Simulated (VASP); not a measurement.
# Li2Se (Fm-3m) in VASP: further runs

One crystal, Li2Se, is run at these levels: PBEsol+D3(BJ), PBE; tasks: relaxation of cell and atoms, single point.

Everything below comes from runs of VASP 6.6.1. Logs are shortened: lines on timing, memory, paths and dates and some standing lists are left out, and cuts for length are marked.

## Step 1: The crystal as given

The structure is cubic, space group Fm-3m (No. 225). The conventional cell has a = 6.005 Å, b = 6.005 Å, c = 6.005 Å, α = 90.00°, β = 90.00°, γ = 90.00°. Se (site symmetry m-3m) has 8 Li at 2.60 Å as nearest neighbours. Li (site symmetry -43m) is surrounded by 4 Se at 2.60 Å.

## Step 2: Relaxation of cell and atoms, PBEsol+D3(BJ)

INCAR reads:

```
SYSTEM = Li2Se
ALGO = Normal
EDIFF = 1E-6
EDIFFG = -0.01
ENCUT = 600
GGA = PS
IBRION = 2
ISIF = 3
ISMEAR = -1
IVDW = 12
LASPH = .True.
LCHARG = .False.
LREAL = .False.
LWAVE = .False.
NELM = 80
NSW = 40
PREC = Accurate
SIGMA = 0.05
```

KPOINTS reads:

```
k-points
0
Gamma
  8 8 8
  0 0 0
```

POSCAR reads:

```
Li2Se
1.0
    0.0000000000      3.0025000000      3.0025000000
    3.0025000000      0.0000000000      3.0025000000
    3.0025000000      3.0025000000      0.0000000000
Se Li
1 2
Direct
    0.0000000000      0.0000000000      0.0000000000
    0.7500000000      0.7500000000      0.7500000000
    0.2500000000      0.2500000000      0.2500000000
```

Potentials or basis: VASP PAW PBE potentials, release 64 (Se, Li_sv).

The run is started by

```console
> cat potpaw_PBE.64/Se/POTCAR potpaw_PBE.64/Li_sv/POTCAR > POTCAR
> mpirun -np 1 vasp_std > vasp.out
```

OUTCAR:

```text
SYSTEM = Li2Se
   EDIFF = 1E-6
   EDIFFG = -0.01
   ENCUT = 600
   GGA = PS
   IBRION = 2
   ISIF = 3
   ISMEAR = -1
   IVDW = 12
   LASPH = .True.
   LREAL = .False.
   NELM = 80
   NSW = 40
   PREC = Accurate
 IVDW          = 12

 ion  position               nearest neighbor table
   1  0.000  0.000  0.000-   2 2.60   3 2.60   2 2.60   2 2.60   2 2.60   3 2.60   3 2.60   3 2.60

   2  0.750  0.750  0.750-   1 2.60   1 2.60   1 2.60   1 2.60
   3  0.250  0.250  0.250-   1 2.60   1 2.60   1 2.60   1 2.60

  LATTYP: Found a face centered cubic cell.
 ALAT       =     6.0050000000

  Lattice vectors:

 A1 = (   0.0000000000,   3.0025000000,   3.0025000000)
 A2 = (   3.0025000000,   0.0000000000,   3.0025000000)
 A3 = (   3.0025000000,   3.0025000000,   0.0000000000)

Analysis of symmetry for initial positions (statically):
=====================================================================
 Subroutine PRICEL returns:
 Original cell was already a primitive cell.

 Routine SETGRP: Setting up the symmetry group for a
 face centered cubic supercell.

 Subroutine GETGRP returns: Found 48 space group operations
 (whereof 48 operations were pure point group operations)
 out of a pool of 48 trial point group operations.

The static configuration has the point symmetry O_h .

Analysis of symmetry for dynamics (positions and initial velocities):
=====================================================================
 Subroutine PRICEL returns:
 Original cell was already a primitive cell.

 Routine SETGRP: Setting up the symmetry group for a
 face centered cubic supercell.

 Subroutine GETGRP returns: Found 48 space group operations
 (whereof 48 operations were pure point group operations)
 out of a pool of 48 trial point group operations.

The dynamic configuration has the point symmetry O_h .

 Subroutine INISYM returns: Found 48 space group operations
 (whereof 48 operations are pure point group operations),
 and found     1 'primitive' translations

----------------------------------------------------------------------------------------

                                     Primitive cell

  volume of cell :      54.1351

  direct lattice vectors                    reciprocal lattice vectors
     0.000000000  3.002500000  3.002500000    -0.166527893  0.166527893  0.166527893
     3.002500000  0.000000000  3.002500000     0.166527893 -0.166527893  0.166527893
     3.002500000  3.002500000  0.000000000     0.166527893  0.166527893 -0.166527893

  length of vectors
     4.246176221  4.246176221  4.246176221     0.288434772  0.288434772  0.288434772

  position of ions in fractional coordinates (direct lattice)
     0.000000000  0.000000000  0.000000000
     0.750000000  0.750000000  0.750000000
     0.250000000  0.250000000  0.250000000

  ion indices of the primitive-cell ions
   primitive index   ion index
                 1           1
                 2           2
                 3           3

----------------------------------------------------------------------------------------

 KPOINTS: k-points

Automatic generation of k-mesh.
 Grid dimensions read from file:
 generate k-points for:    8    8    8

 Generating k-lattice:

  Cartesian coordinates                     Fractional coordinates (reciprocal lattice)
    -0.020815987  0.020815987  0.020815987     0.125000000  0.000000000  0.000000000
     0.020815987 -0.020815987  0.020815987     0.000000000  0.125000000  0.000000000
     0.020815987  0.020815987 -0.020815987     0.000000000  0.000000000  0.125000000

  Length of vectors
     0.036054347  0.036054347  0.036054347

  Shift w.r.t. Gamma in fractional coordinates (k-lattice)
     0.000000000  0.000000000  0.000000000

 Subroutine IBZKPT returns following result:
 ===========================================

 Found     29 irreducible k-points:

 Following reciprocal coordinates:
            Coordinates               Weight
  0.000000  0.000000  0.000000      1.000000
  0.125000  0.000000  0.000000      8.000000
  0.250000  0.000000  0.000000      8.000000
  0.375000  0.000000  0.000000      8.000000
  0.500000  0.000000  0.000000      4.000000
  0.125000  0.125000  0.000000      6.000000
[... 16 lines left out ...]
  0.500000  0.250000  0.125000     48.000000
 -0.375000  0.250000  0.125000     24.000000
 [... further k-points ...]
   k-points           NKPTS =     29   k-points in BZ     NKDIM =     29   number of bands    NBANDS=     10
   number of dos      NEDOS =    301   number of ions     NIONS =      3
   total plane-waves  NPLWV =  46656
   dimension x,y,z NGX =    36 NGY =   36 NGZ =   36
   dimension x,y,z NGXF=    72 NGYF=   72 NGZF=   72
   ions per type =               1   2
   NGX,Y,Z   is equivalent  to a cutoff of  14.09, 14.09, 14.09 a.u.
   NGXF,Y,Z  is equivalent  to a cutoff of  28.19, 28.19, 28.19 a.u.
 SYSTEM =  Li2Se
   PREC   = accura    normal or accurate (medium, high low for compatibility)
   ISTART =      0    job   : 0-new  1-cont  2-samecut
   ICHARG =      2    charge: 1-file 2-atom 10-const
   ISPIN  =      1    spin polarized calculation?
   LNONCOLLINEAR =      F non collinear calculations
   LSORBIT =      F    spin-orbit coupling
   LASPH  =      T    aspherical Exc in radial PAW
   ENCUT  =  600.0 eV  44.10 Ry    6.64 a.u.   8.48  8.48  8.48*2*pi/ulx,y,z
   NELM   =     80;   NELMIN=  2; NELMDL= -5     # of ELM steps
   EDIFF  = 0.1E-05   stopping-criterion for ELM
   LREAL  =      F    real-space projection
   EDIFFG = -.1E-01   stopping-criterion for IOM
   NSW    =     40    number of steps for IOM
   IBRION =      2    ionic relax: 0-MD 1-quasi-New 2-CG
   NFREE  =      1    steps in history (QN), initial steepest desc. (CG)
   ISIF   =      3    stress and relaxation
   ISYM   =      2    0-nonsym 1-usesym 2-fastsym
   POTIM  = 0.5000    time-step for ionic-motion
   TEBEG  =    0.0;   TEEND  =   0.0 temperature during run
   PSTRESS=    0.0 pullay stress
   NELECT =      12.0000    total number of electrons
   NUPDOWN=      -1.0000    fix difference up-down
   EMIN   =  10.00;   EMAX   =-10.00  energy-range for DOS
   EFERMI =   0.00;   METHOD = LEGACY
   ISMEAR =    -1;   SIGMA  =   0.05  broadening in eV -4-tet -1-fermi 0-gaus
   EFERMI_NEDOS =   21; number of points for ismear=-14 and -15
   IALGO  =     38    algorithm
   IMIX   =      4    mixing-type and parameters
     AMIX     =   0.40;   BMIX     =  1.00
     AMIX_MAG =   1.60;   BMIX_MAG =  1.00
  volume/ion in A,a.u.               =      18.05       121.77
  Fermi-wavevector in a.u.,A,eV,Ry     =   0.990776  1.872296 13.355989  0.981637
  Thomas-Fermi vector in A             =   2.122471
   LORBIT       =      0    0 simple, 1 ext, 2 COOP (PROOUT), +10 PAW based schemes
   GGA     = PS    functional components
   LHFCALC =     F    Hartree Fock is set to
   AEXX    =    0.0000 exact exchange contribution
   IVDW    =    12    specifies the selected vdW correction
   LEPSILON=     F    determine dielectric tensor
   LRPA    =     F    only Hartree local field effects (RPA)
 conjugate gradient relaxation of ions
 non-spin polarized calculation
  energy-cutoff  :      600.00
  volume of cell :       54.14
 maximum number of plane-waves:      1832
 NGX is ok and might be reduce to    36
   NGX = 17   NGY = 17   NGZ = 17

--------------------------------------- Ionic step        1  -------------------------------------------

 number of electron      11.9999992 magnetization

 Free energy of the ion-electron system (eV)
  ---------------------------------------------------
  ext. energy  EPLUGINS =         0.00000000
  ---------------------------------------------------
  free energy    TOTEN  =       -11.55666970 eV

  energy without entropy =      -11.55666970  energy(sigma->0) =      -11.55666970

------------------------ aborting loop because EDIFF is reached ----------------------------------------

 Edisp (eV)   -0.69785

 E8    (eV) :    -0.4456

  FORCE on cell =-STRESS in cart. coord.  units (eV):
  Direction    XX          YY          ZZ          XY          YZ          ZX
  --------------------------------------------------------------------------------------
  -------------------------------------------------------------------------------------
  Total      -1.04434    -1.04434    -1.04434     0.00000     0.00000     0.00000
  in kB     -30.90804   -30.90804   -30.90804     0.00000     0.00000     0.00000
  external pressure =      -30.91 kB  Pullay stress =        0.00 kB

 VOLUME and BASIS-vectors are now :
 -----------------------------------------------------------------------------
  energy-cutoff  :      600.00
  volume of cell :       54.14
      direct lattice vectors                 reciprocal lattice vectors
     0.000000000  3.002500000  3.002500000    -0.166527893  0.166527893  0.166527893
     3.002500000  0.000000000  3.002500000     0.166527893 -0.166527893  0.166527893
     3.002500000  3.002500000  0.000000000     0.166527893  0.166527893 -0.166527893

 POSITION                                       TOTAL-FORCE (eV/Angst)
 -----------------------------------------------------------------------------------
      0.00000      0.00000      0.00000        -0.000000     -0.000000     -0.000000
      4.50375      4.50375      4.50375         0.000000     -0.000000     -0.000000
      1.50125      1.50125      1.50125        -0.000000      0.000000      0.000000
 -----------------------------------------------------------------------------------
    total drift:                                0.000000      0.000000      0.000000

  FREE ENERGIE OF THE ION-ELECTRON SYSTEM (eV)
  ---------------------------------------------------
  free  energy   TOTEN  =       -12.2545212183 eV

  energy  without entropy=      -12.2545212182  energy(sigma->0) =      -12.25452122

--------------------------------------- Ionic step        2  -------------------------------------------

 number of electron      12.0000000 magnetization

 E-fermi :   2.3057     XC(G=0):  -8.5690

 val. band max:        1.2147528446   @ k =   0.0000   0.0000   0.0000
 cond. band min:       4.0026326407   @ k =   0.5000   0.5000   0.0000
 fundamental gap:      2.7878797962
 Fermi energy:         2.3057436548

 k-point     1 :       0.0000    0.0000    0.0000
  band No.  band energies     occupation
      1     -42.7308      2.00000
      2     -42.6995      2.00000
      3     -10.3321      2.00000
      4       1.2148      2.00000
      5       1.2148      2.00000
      6       1.2148      2.00000
      7       4.6734      0.00000
      8       6.8001      0.00000
      9       6.8001      0.00000
     10       6.8001      0.00000

 k-point     2 :       0.1250    0.0000    0.0000
  band No.  band energies     occupation
      1     -42.7296      2.00000
      2     -42.7007      2.00000
      3     -10.2787      2.00000
      4       0.5102      2.00000
      5       1.1136      2.00000
      6       1.1136      2.00000
      7       5.1754      0.00000
      8       7.0420      0.00000
      9       7.0420      0.00000
     10       7.2132      0.00000
[... 353 lines left out ...]
 POSITION                                       TOTAL-FORCE (eV/Angst)
 -----------------------------------------------------------------------------------
     -0.00000      0.00000      0.00000        -0.000000      0.000000     -0.000000
      4.37051      4.37051      4.37051        -0.000000      0.000000      0.000000
      1.45684      1.45684      1.45684         0.000000     -0.000000     -0.000000
 -----------------------------------------------------------------------------------
    total drift:                                0.000000      0.000000      0.000000

  FREE ENERGIE OF THE ION-ELECTRON SYSTEM (eV)
  ---------------------------------------------------
  free  energy   TOTEN  =       -12.3045423868 eV

  energy  without entropy=      -12.3045423868  energy(sigma->0) =      -12.30454239

--------------------------------------- Ionic step        4  -------------------------------------------

 number of electron      12.0000006 magnetization

 Free energy of the ion-electron system (eV)
  ---------------------------------------------------
  ext. energy  EPLUGINS =         0.00000000
  ---------------------------------------------------
  free energy    TOTEN  =       -11.53817411 eV

  energy without entropy =      -11.53817411  energy(sigma->0) =      -11.53817411

 E-fermi :   2.6172     XC(G=0):  -8.7297

 val. band max:        1.4760609431   @ k =   0.0000   0.0000   0.0000
 cond. band min:       4.2196015638   @ k =   0.5000   0.5000   0.0000
 fundamental gap:      2.7435406207
 Fermi energy:         2.6171561680

 k-point     1 :       0.0000    0.0000    0.0000
  band No.  band energies     occupation
      1     -42.4156      2.00000
      2     -42.3783      2.00000
      3     -10.1955      2.00000
      4       1.4761      2.00000
      5       1.4761      2.00000
      6       1.4761      2.00000
      7       5.1225      0.00000
      8       7.0729      0.00000
      9       7.0729      0.00000
     10       7.0729      0.00000

 k-point     2 :       0.1250    0.0000    0.0000
  band No.  band energies     occupation
      1     -42.4141      2.00000
      2     -42.3797      2.00000
      3     -10.1379      2.00000
      4       0.7379      2.00000
      5       1.3675      2.00000
      6       1.3675      2.00000
      7       5.6225      0.00000
      8       7.3262      0.00000
      9       7.3262      0.00000
     10       7.5312      0.00000
[... 312 lines left out ...]
 POSITION                                       TOTAL-FORCE (eV/Angst)
 -----------------------------------------------------------------------------------
      5.82117      2.91058      2.91058         0.000000      0.000000      0.000000
      4.36588      4.36588      4.36588        -0.000000     -0.000000     -0.000000
      1.45529      1.45529      1.45529        -0.000000      0.000000      0.000000
 -----------------------------------------------------------------------------------
    total drift:                                0.000000      0.000000      0.000000

  FREE ENERGIE OF THE ION-ELECTRON SYSTEM (eV)
  ---------------------------------------------------
  free  energy   TOTEN  =       -12.3045959793 eV

  energy  without entropy=      -12.3045959793  energy(sigma->0) =      -12.30459598

 reached required accuracy - stopping structural energy minimisation
```

It took 22 s on 1 thread of Intel Xeon 6975P-C (Granite Rapids), shared host; peak memory 0.23 GiB.

What came out:

```yaml
Free_energy: -12.3046 eV
Relaxed_volume: 16.44 Å³/atom
Relaxed_cell: a = 4.116 Å, b = 4.116 Å, c = 4.116 Å, α = 60.00°, β = 60.00°, γ = 60.00°
Space_group_after_relaxing_to_0.05_Å: Fm-3m (No. 225)
Energy_gained_by_relaxing: 16.7 meV/atom
Ionic_steps: 4
Pressure_after_relaxing: 0.0 GPa
Band_gap_on_the_k_mesh: 2.74 eV, indirect (least direct gap 3.65 eV)
Dispersion_energy_per_atom: -0.255 eV
```

Step by step:
```csv
step,energy change (eV),largest force (eV/Å),pressure (GPa),volume (Å³)
1,0.0000,0.0000,-3.09,54.14
2,-0.0394,0.0000,-1.55,51.45
3,-0.0500,0.0000,-0.12,49.47
4,-0.0501,0.0000,0.02,49.31
```

Final structure:
```
Se Li
1.0
     0.00000    2.91058    2.91058
     2.91058    0.00000    2.91058
     2.91058    2.91058    0.00000
Se Li
1 2
Direct
  0.00000 0.00000 0.00000
  0.75000 0.75000 0.75000
  0.25000 0.25000 0.25000
```

Levels at points of the mesh, in eV from the valence-band top:
```csv
k point,band 3,band 4,band 5,band 6,band 7,band 8,band 9,band 10
"(0.00, 0.00, 0.00)",-11.67,0.00,0.00,0.00,3.65,5.60,5.60,5.60
"(0.50, 0.00, 0.00)",-11.23,-3.27,-0.61,-0.61,5.42,5.92,5.92,8.17
"(0.50, 0.50, 0.00)",-11.10,-2.52,-1.66,-1.66,2.74,6.37,10.85,10.85
```

Caveat: the cutoff is under 1.25 times the usual one of these potentials, so pressure, stress and relaxed cells hold a basis-set (Pulay) error; the PAW data sets were made with another functional, which shifts forces and pressure a little. Expect the measured gap to be larger: semilocal functionals such as PBEsol lack the derivative discontinuity.

## Step 3: Single point, PBE

INCAR reads:

```
PREC     = Accurate       # precision mode
ENCUT    = 520            # plane-wave cutoff, eV
EDIFF    = 1E-7           # SCF threshold, eV
ISMEAR   = 0              # smearing method
SIGMA    = 0.026000000000000002 # smearing width, eV
LREAL    = F              # projectors in reciprocal space
LASPH    = T              # aspherical terms in the spheres
NELM     = 100            # most SCF steps
ALGO     = Fast           # electronic algorithm
ISIF     = 2              # what is computed and relaxed
LWAVE    = F              # write WAVECAR
LCHARG   = T              # write CHGCAR
GGA      = PE             # functional
LELF     = T              # ELF
LVHAR    = T            
NBANDS   = 13             # bands
```

KPOINTS reads:

```
Automatic mesh
0
Gamma
  8 8 8
```

POSCAR is that of step 2.

Potentials or basis: VASP PAW PBE potentials, release 64 (Se, Li_sv).

The run is started by

```console
> cat potpaw_PBE.64/Se/POTCAR potpaw_PBE.64/Li_sv/POTCAR > POTCAR
> mpirun -np 1 vasp_std > vasp.out
```

It took 13 s on 1 thread of Intel Xeon 6975P-C (Granite Rapids), shared host; peak memory 0.18 GiB.

It converged, with:

* Free energy: -11.1330 eV
* Band gap on the k mesh: 2.97 eV, indirect (least direct gap 3.39 eV)

Levels at points of the mesh, in eV from the valence-band top:
```tsv
k point	band 3	band 4	band 5	band 6	band 7	band 8	band 9	band 10
(0.00, 0.00, 0.00)	-11.39	0.00	0.00	0.00	3.39	5.62	5.62	5.62
(0.50, 0.00, 0.00)	-11.02	-2.90	-0.53	-0.53	5.11	5.96	5.96	7.95
(0.50, 0.50, 0.00)	-10.91	-2.27	-1.44	-1.44	2.97	6.18	10.31	10.31
```

Caveat: the cutoff is under 1.25 times the usual one of these potentials, so pressure, stress and relaxed cells hold a basis-set (Pulay) error. A k mesh can miss the band edges.

(Continued in part 2 of 2.)
